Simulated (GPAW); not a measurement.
# SrFeO3 (Pm-3m) in GPAW: notebook

The runs below take SrFeO3 through band structure, equation of state, with mBEEF, revPBE+D3, rSCAN, PBE+U, RPBE.

All numbers are computed with GPAW 26.7.0; they aren't measurements. Logs are shortened: lines on timing, memory, paths and dates and some standing lists are left out, and cuts for length are marked. The log counts tension as positive stress, the text compression.

**1. Starting point**

It takes space group Pm-3m (No. 221, cubic). The conventional cell has a = 3.829 Å, b = 3.829 Å, c = 3.829 Å, α = 90.00°, β = 90.00°, γ = 90.00°. Sr (site symmetry m-3m) has 12 O at 2.71 Å as nearest neighbours. Fe (site symmetry m-3m) has 6 O at 1.91 Å as nearest neighbours. Around O (site symmetry 4/mmm) lie 2 Fe at 1.91 Å.

The cell is a database's computed one.

**2. Band structure, mBEEF, collinear spin, ferromagnetic start, spin-orbit coupling**

Input file run.py:

```python
import numpy as np
from ase.dft.bandgap import bandgap
from ase.io import read, write
from ase.units import GPa
from gpaw import GPAW, PW
from gpaw.spinorbit import soc_eigenstates

atoms = read('SrFeO3.cif')
atoms.set_initial_magnetic_moments([0.0, 3.0, 0.0, 0.0, 0.0])

calc = GPAW(mode=PW(800),
            xc='mBEEF',
            kpts={'size': (5, 5, 5), 'gamma': True},
            occupations={'name': 'fermi-dirac', 'width': 0.05},
            nbands=33,
            convergence={'density': 1e-05, 'energy': 1e-05},
            maxiter=150,
            txt='gpaw.txt')
atoms.calc = calc
energy = atoms.get_potential_energy()
forces = atoms.get_forces()
stress = atoms.get_stress()
calc.write('gs.gpw')
write('result.traj', atoms)
print(f'Energy: {energy:.6f} eV')
print('Forces (eV/A):')
print(forces.round(4))
print('Stress (GPa):', (stress / GPa).round(3))
print('Moments:', calc.get_magnetic_moments().round(3))
print('Fermi level:', round(calc.get_fermi_level(), 4), 'eV')
print(f'Gap: {bandgap(calc)[0]:.4f} eV, direct: {bandgap(calc, direct=True)[0]:.4f} eV')

path = atoms.cell.bandpath('GXMGRX,MR', npoints=80, eps=1e-4)
bs_calc = calc.fixed_density(kpts=path, symmetry='off', nbands=48,
                             convergence={'bands': 'CBM+6.0', 'eigenstates': 1e-6}, txt='bands.txt')
bs = bs_calc.band_structure()
bs.write('bs.json')
print(f'Gap on the path: {bandgap(bs_calc)[0]:.4f} eV')

soc = soc_eigenstates(bs_calc, theta=0, phi=0, ignore_xc_potential=True)
np.savetxt('soc_bands.dat', soc.eigenvalues(), fmt='%.4f')
mesh = soc_eigenstates('gs.gpw', theta=0, phi=0, ignore_xc_potential=True)
np.savetxt('soc_mesh.dat', mesh.eigenvalues(), fmt='%.4f')
print('Fermi level with spin-orbit coupling:', round(mesh.fermi_level, 4), 'eV')
```

Input file SrFeO3.cif:

```cif
data_SrFeO3
_cell_length_a 3.82881379
_cell_length_b 3.82881379
_cell_length_c 3.82881379
_cell_angle_alpha 90.00000000
_cell_angle_beta 90.00000000
_cell_angle_gamma 90.00000000
_space_group_name_H-M_alt 'P1'
_space_group_name_Hall 'P 1'
_space_group_IT_number 1
loop_
_space_group_symop_operation_xyz
'x,y,z'
loop_
_atom_site_label
_atom_site_type_symbol
_atom_site_symmetry_multiplicity
_atom_site_Wyckoff_symbol
_atom_site_fract_x
_atom_site_fract_y
_atom_site_fract_z
_atom_site_occupancy
Sr1 Sr 1 a 0.0000000000 0.0000000000 0.0000000000 1
Fe1 Fe 1 a 0.5000000000 0.5000000000 0.5000000000 1
O1 O 1 a 0.5000000000 0.5000000000 0.0000000000 1
O2 O 1 a 0.5000000000 0.0000000000 0.5000000000 1
O3 O 1 a 0.0000000000 0.5000000000 0.5000000000 1
```

Potentials or basis: GPAW PAW data sets (gpaw-data 1.2.1), pw.

The run is started by

```console
$ OMP_NUM_THREADS=1 python run.py
```

gpaw.txt:

```text
__  _  _
 | _ |_)|_||  |
 |__||  | ||/\| - 26.7.0

Input parameters:
  mode=PW(ecut=800.0),
  convergence={'density': 1e-05, 'energy': 1e-05},
  kpts=MonkhorstPack(size=(5, 5, 5), gamma=True),
  maxiter=150,
  nbands=33,
  occupations=Occupations(name='fermi-dirac', width=0.05),
  xc=XC(name='mBEEF')

Diagonalizing LCAO Hamiltonian
Converting LCAO to pw mode
   .--------.
  /|        |
 * |        |
 | |        |
 |O|  Fe    |
 | .-O------.
 |/   O    /
 Sr-------*

Atoms  # Å, Bohr magnetons
|   | symbol |        x |        y |        z |    initial magnetic moments |
|---|--------|----------|----------|----------|-----------------------------|
| 0 |     Sr | 0.000000 | 0.000000 | 0.000000 | ( 0.0000,  0.0000,  0.0000) |
| 1 |     Fe | 1.914407 | 1.914407 | 1.914407 | ( 0.0000,  0.0000,  3.0000) |
| 2 |      O | 1.914407 | 1.914407 | 0.000000 | ( 0.0000,  0.0000,  0.0000) |
| 3 |      O | 1.914407 | 0.000000 | 1.914407 | ( 0.0000,  0.0000,  0.0000) |
| 4 |      O | 0.000000 | 1.914407 | 1.914407 | ( 0.0000,  0.0000,  0.0000) |

Unit cell  # Å
| periodic |        x |        y |        z |  lengths |    angles |
|----------|----------|----------|----------|----------|-----------|
|      yes | 3.828814 | 0.000000 | 0.000000 | 3.828814 | 90.000000 |
|      yes | 0.000000 | 3.828814 | 0.000000 | 3.828814 | 90.000000 |
|      yes | 0.000000 | 0.000000 | 3.828814 | 3.828814 | 90.000000 |

Number of symmetries: 48
Symmetry operations  # r_c * U_cc + t_c -> r_c
|    | kind |            matrix            |
|----|------|------------------------------|
|  0 |  E   |  1, 0, 0,  0, 1, 0,  0, 0, 1 |
|  1 |  σ   |  1, 0, 0,  0, 1, 0,  0, 0,-1 |
|  2 |  σ   |  1, 0, 0,  0, 0, 1,  0, 1, 0 |
|  3 |  C4  |  1, 0, 0,  0, 0, 1,  0,-1, 0 |
|  4 |  C4  |  1, 0, 0,  0, 0,-1,  0, 1, 0 |
|  5 |  σ   |  1, 0, 0,  0, 0,-1,  0,-1, 0 |
|  6 |  σ   |  1, 0, 0,  0,-1, 0,  0, 0, 1 |
|  7 |  C2  |  1, 0, 0,  0,-1, 0,  0, 0,-1 |
|  8 |  σ   |  0, 1, 0,  1, 0, 0,  0, 0, 1 |
|  9 |  C2  |  0, 1, 0,  1, 0, 0,  0, 0,-1 |
| 10 |  C3  |  0, 1, 0,  0, 0, 1,  1, 0, 0 |
| 11 |  S6  |  0, 1, 0,  0, 0, 1, -1, 0, 0 |
| 12 |  S6  |  0, 1, 0,  0, 0,-1,  1, 0, 0 |
| 13 |  C3  |  0, 1, 0,  0, 0,-1, -1, 0, 0 |
| 14 |  C4  |  0, 1, 0, -1, 0, 0,  0, 0, 1 |
| 15 |  S4  |  0, 1, 0, -1, 0, 0,  0, 0,-1 |
| 16 |  C3  |  0, 0, 1,  1, 0, 0,  0, 1, 0 |
| 17 |  S6  |  0, 0, 1,  1, 0, 0,  0,-1, 0 |
| 18 |  σ   |  0, 0, 1,  0, 1, 0,  1, 0, 0 |
| 19 |  C4  |  0, 0, 1,  0, 1, 0, -1, 0, 0 |
| 20 |  C2  |  0, 0, 1,  0,-1, 0,  1, 0, 0 |
| 21 |  S4  |  0, 0, 1,  0,-1, 0, -1, 0, 0 |
| 22 |  S6  |  0, 0, 1, -1, 0, 0,  0, 1, 0 |
| 23 |  C3  |  0, 0, 1, -1, 0, 0,  0,-1, 0 |
| 24 |  S6  |  0, 0,-1,  1, 0, 0,  0, 1, 0 |
| 25 |  C3  |  0, 0,-1,  1, 0, 0,  0,-1, 0 |
| 26 |  C4  |  0, 0,-1,  0, 1, 0,  1, 0, 0 |
| 27 |  σ   |  0, 0,-1,  0, 1, 0, -1, 0, 0 |
| 28 |  S4  |  0, 0,-1,  0,-1, 0,  1, 0, 0 |
| 29 |  C2  |  0, 0,-1,  0,-1, 0, -1, 0, 0 |
| 30 |  C3  |  0, 0,-1, -1, 0, 0,  0, 1, 0 |
| 31 |  S6  |  0, 0,-1, -1, 0, 0,  0,-1, 0 |
| 32 |  C4  |  0,-1, 0,  1, 0, 0,  0, 0, 1 |
| 33 |  S4  |  0,-1, 0,  1, 0, 0,  0, 0,-1 |
| 34 |  S6  |  0,-1, 0,  0, 0, 1,  1, 0, 0 |
| 35 |  C3  |  0,-1, 0,  0, 0, 1, -1, 0, 0 |
| 36 |  C3  |  0,-1, 0,  0, 0,-1,  1, 0, 0 |
| 37 |  S6  |  0,-1, 0,  0, 0,-1, -1, 0, 0 |
| 38 |  σ   |  0,-1, 0, -1, 0, 0,  0, 0, 1 |
| 39 |  C2  |  0,-1, 0, -1, 0, 0,  0, 0,-1 |
| 40 |  σ   | -1, 0, 0,  0, 1, 0,  0, 0, 1 |
| 41 |  C2  | -1, 0, 0,  0, 1, 0,  0, 0,-1 |
| 42 |  C2  | -1, 0, 0,  0, 0, 1,  0, 1, 0 |
| 43 |  S4  | -1, 0, 0,  0, 0, 1,  0,-1, 0 |
| 44 |  S4  | -1, 0, 0,  0, 0,-1,  0, 1, 0 |
| 45 |  C2  | -1, 0, 0,  0, 0,-1,  0,-1, 0 |
| 46 |  C2  | -1, 0, 0,  0,-1, 0,  0, 0, 1 |
| 47 |  i   | -1, 0, 0,  0,-1, 0,  0, 0,-1 |

BZ-sampling:
  Number of BZ points: 125
  Number of IBZ points: 10

  Monkhorst-Pack size: [5, 5, 5]
  Monkhorst-Pack shift: [0, 0, 0]

K-points  # in reciprocal-cell coordinates
|   |                                coordinates |     weight |
|---|--------------------------------------------|------------|
| 0 | (  0.00000000,   0.00000000,   0.00000000) | 0.00800000 |
| 1 | (  0.20000000,   0.00000000,   0.00000000) | 0.04800000 |
| 2 | (  0.20000000,   0.20000000,   0.00000000) | 0.09600000 |
| 3 | (  0.20000000,   0.20000000,   0.20000000) | 0.06400000 |
| 4 | (  0.40000000,   0.00000000,   0.00000000) | 0.04800000 |
| 5 | (  0.40000000,   0.20000000,   0.00000000) | 0.19200000 |
| 6 | (  0.40000000,   0.20000000,   0.20000000) | 0.19200000 |
| 7 | (  0.40000000,   0.40000000,   0.00000000) | 0.09600000 |
| 8 | (  0.40000000,   0.40000000,   0.20000000) | 0.19200000 |
| 9 | (  0.40000000,   0.40000000,   0.40000000) | 0.06400000 |

Plane wave coefficients: 2911
Cutoff: 800.0 eV

Spin-components: 2 (collinear spins)
Bands:           33
Projectors:      26
Spin-degeneracy: 1
Datatype:        complex128

Parallelization:
  kpt:    1
  domain: 1
  band:   1

Density:
  Valence electrons: 36.0
  Components: 2
  Grid points: [25 25 25]
  Charge: 0.0  # |e|

Potential:
  Grid points: [25 25 25]

species:
  Sr:
    name:    Strontium
    Z:       38.0
    valence: 10
    core:    28
    charge:  0.0  # [|e|]
    compensation charges:
      type: gauss
      rc: 0.40  # [Å]
      lmax: 2
    cutoffs:
      filter: 2.39  # [Å]
      core: 1.85  # [Å]
    projectors
    | kind |    occ | energy [eV] | rcut [Å] |
    |------|--------|-------------|----------|
    |   4s |  2.000 |     -40.883 |    1.291 |
    |   5s |  2.000 |      -3.525 |    1.291 |
    |   4p |  6.000 |     -22.826 |    1.291 |
    |    p |        |       4.386 |    1.291 |
    |    d |        |       0.000 |    1.254 |

    Using partial waves for Sr as LCAO basis

  Fe:
    name:    Iron
    Z:       26.0
    valence: 8
    core:    18
    charge:  0.0  # [|e|]
    compensation charges:
      type: gauss
      rc: 0.33  # [Å]
      lmax: 2
    cutoffs:
      filter: 2.06  # [Å]
      core: 2.67  # [Å]
    projectors
    | kind |    occ | energy [eV] | rcut [Å] |
    |------|--------|-------------|----------|
    |   4s |  2.000 |      -5.291 |    1.164 |
    |   4p |  0.000 |      -1.326 |    1.058 |
    |   3d |  6.000 |      -7.505 |    1.058 |
    |    s |        |      21.920 |    1.164 |
    |    p |        |      25.885 |    1.058 |
    |    d |        |      19.706 |    1.058 |

    Using partial waves for Fe as LCAO basis

  O:
    name:    Oxygen
    Z:       8.0
    valence: 6
    core:    2
    charge:  0.0  # [|e|]
    compensation charges:
      type: gauss
      rc: 0.21  # [Å]
      lmax: 2
    cutoffs:
      filter: 1.17  # [Å]
      core: 0.83  # [Å]
    projectors
    | kind |    occ | energy [eV] | rcut [Å] |
    |------|--------|-------------|----------|
    |   2s |  2.000 |     -23.961 |    0.688 |
    |   2p |  4.000 |      -9.029 |    0.598 |
    |    s |        |       3.251 |    0.688 |
    |    p |        |      18.182 |    0.598 |
    |    d |        |       0.000 |    0.619 |

    Using partial waves for O as LCAO basis

Reference energy: -127238.781511  # eV

eigensolver:
  PPCG
  Converge bands: occupied
  niter=2

density mixing:
  MSR1-Mixer
  Pratt-step length: 0.05
  Maximum mixing coefficient: 0.75
  Old densities: 10
  SVD Regularization: 0.005
  Good broyden scale: 1.0
  Trust region scale: 1.0
  Backstep threshold: 4.0
  History deletion threshold: 6.0
  Fourier metric: weight=20.0, sigma=0.015

occupation numbers:
  Fermi-Dirac:
    width: 0.0500  # eV

poisson solver:
  ecut: 6400.0  # eV

xc functional:
  name: mBEEF with 2 nearest neighbor stencil

convergence criteria:
- Maximum integral of absolute [dens]ity change: 1e-05 electrons / valence electron
- Maximum [total energy] change in last 3 cyles: 1e-05 eV / valence electron
- Maximum integral of absolute [eigenst]ate change: 4e-08 eV^2 / valence electron
maximum number of iterations: 150

SCF iterations
|iter     | |      energy | eigst |  dens |  magmom |
|---------|-|-------------|-------|-------|---------|
|iter:   1| | -226.282726 | +0.20 |       |  +3.0067|
|iter:   2| | -202.188453 | -0.76 | -0.75 |  +3.0564|
|iter:   3| | -200.633795 | -1.05 | -0.81 |  +3.3866|
|iter:   4| | -201.256930 | -2.07 | -1.24 |  +3.4952|
|iter:   5| | -201.466638 | -1.96 | -1.38 |  +3.7539|
|iter:   6| | -201.461101 | -3.32 | -2.01 |  +3.7698|
|iter:   7| | -201.461605 | -3.92 | -2.40 |  +3.7720|
|iter:   8| | -201.461644 | -4.99 | -2.81 |  +3.7693|
|iter:   9| | -201.461681c| -5.17 | -3.19 |  +3.7707|
|iter:  10| | -201.461684c| -7.12 | -3.89 |  +3.7715|
|iter:  11| | -201.461682c| -7.51c| -4.21 |  +3.7717|
|iter:  12| | -201.461682c| -7.76c| -4.77 |  +3.7718|
|iter:  13| | -201.461682c| -8.00c| -4.94 |  +3.7717|
|iter:  14| | -201.461682c| -8.96c| -5.75c|  +3.7717|

Converged in 14 steps
Energy contributions relative to reference atoms: (reference = -127238.781511)

Energy contributions:
  Kinetic:          52.117210
  Coulomb:         -45.640570
  Zero:              0.187602
  External:          0.000000
  Xc:             -208.120049
  Entropy:          -0.011747
  Spinorbit:         0.000000
  ----------------------------
  Free energy:    -201.467555
  Extrapolated:   -201.461682

dipole moment: (-25.717903, -25.717903, -25.717903)  # |e|*Ang

Total magnetic moment: (0.000000, 0.000000, 3.771722)

Local magnetic moments
|        x |        y |        z |
|----------|----------|----------|
| 0.000000 | 0.000000 | 0.003957 |  # Sr   0
| 0.000000 | 0.000000 | 3.295105 |  # Fe   1
| 0.000000 | 0.000000 | 0.095973 |  # O    2
| 0.000000 | 0.000000 | 0.095973 |  # O    3
| 0.000000 | 0.000000 | 0.095973 |  # O    4

Fermi level: 6.784
Eigenvalues  # (at kpt = [0.000, 0.000, 0.000])
| band index |      eig [eV] | occ [0-1] |      eig [eV] | occ [0-1] |
|------------|---------------|-----------|---------------|-----------|
|          0 |       -27.702 |     1.000 |       -27.697 |     1.000 |
|        ... |               |           |               |           |
|         12 |         2.021 |     1.000 |         4.997 |     1.000 |
|         13 |         3.615 |     1.000 |         5.665 |     1.000 |
|         14 |         3.615 |     1.000 |         5.665 |     1.000 |
|         15 |         4.532 |     1.000 |         5.665 |     1.000 |
|         16 |         4.532 |     1.000 |         6.604 |     0.974 |
|         17 |         4.532 |     1.000 |         6.604 |     0.974 |
[... 8 lines left out ...]
|         26 |        15.203 |     0.000 |        15.374 |     0.000 |
|         27 |        18.078 |     0.000 |        19.551 |     0.000 |
|        ... |               |           |               |           |
|         32 |        26.925 |     0.000 |        27.666 |     0.000 |

No gap
No difference between direct/indirect transitions

Forces  # eV/Ang
|        x |        y |        z |
|----------|----------|----------|
| -0.00000 | -0.00000 | -0.00000 |  # Sr   0
|  0.00000 |  0.00000 |  0.00000 |  # Fe   1
|  0.00000 |  0.00000 | -0.00000 |  # O    2
|  0.00000 | -0.00000 |  0.00000 |  # O    3
|  0.00000 |  0.00000 |  0.00000 |  # O    4

Stress tensor  # eV/Ang^3
|         x |         y |         z |
|-----------|-----------|-----------|
| -0.020671 |  0.000000 |  0.000000 |
|  0.000000 | -0.020671 |  0.000000 |
|  0.000000 |  0.000000 | -0.020671 |

# Writing to gs.gpw (mode='')
```

Wall time 5.7 min (1 thread of AMD EPYC 7B13 (Zen 3), shared host); peak memory 0.86 GiB.

Results:

| Property | Result |
| --- | --- |
| Free energy | -201.4676 eV |
| Pressure | 3.3 GPa |
| Band gap along the path | none (metal or under the smearing width) |
| Net moment | 3.77 μB per cell |
| Site moments | Sr +0.00; Fe +3.30; O +0.10 μB |

Levels at the corners of the path, in eV from the Fermi level:
```csv
point,band 32,band 33,band 34,band 35,band 36,band 37,band 38,band 39,band 40,band 41
Γ,-1.40,-1.38,-1.35,-1.14,-1.11,-1.09,-0.21,-0.18,-0.15,0.82
X,-1.88,-1.63,-1.63,-1.56,-1.56,-0.12,0.03,0.83,1.41,1.41
M,-1.91,-1.89,-1.70,-1.14,-0.63,1.33,1.38,1.56,1.70,2.45
Γ,-1.40,-1.38,-1.35,-1.14,-1.11,-1.09,-0.21,-0.18,-0.15,0.82
R,-1.06,-0.55,-0.54,-0.54,1.73,1.75,1.78,2.46,2.46,4.84
X,-1.88,-1.63,-1.63,-1.56,-1.56,-0.12,0.03,0.83,1.41,1.41
M,-1.91,-1.89,-1.70,-1.14,-0.63,1.33,1.38,1.56,1.70,2.45
R,-1.06,-0.55,-0.54,-0.54,1.73,1.75,1.78,2.46,2.46,4.84
```

Caveat: spin-orbit coupling was added after a scalar SCF, so levels and gaps hold it while energy, forces, pressure and moments don't; this program's spin-orbit splittings come out too wide for heavy elements; the PAW data sets were made with another functional, which shifts forces and pressure a little; a cell with one magnetic atom can't hold antiferromagnetic order, which such compounds often take; semilocal functionals often make such compounds metallic where correlation or magnetic order opens a gap, which also shifts bond lengths.

(Continued in part 2 of 3.)
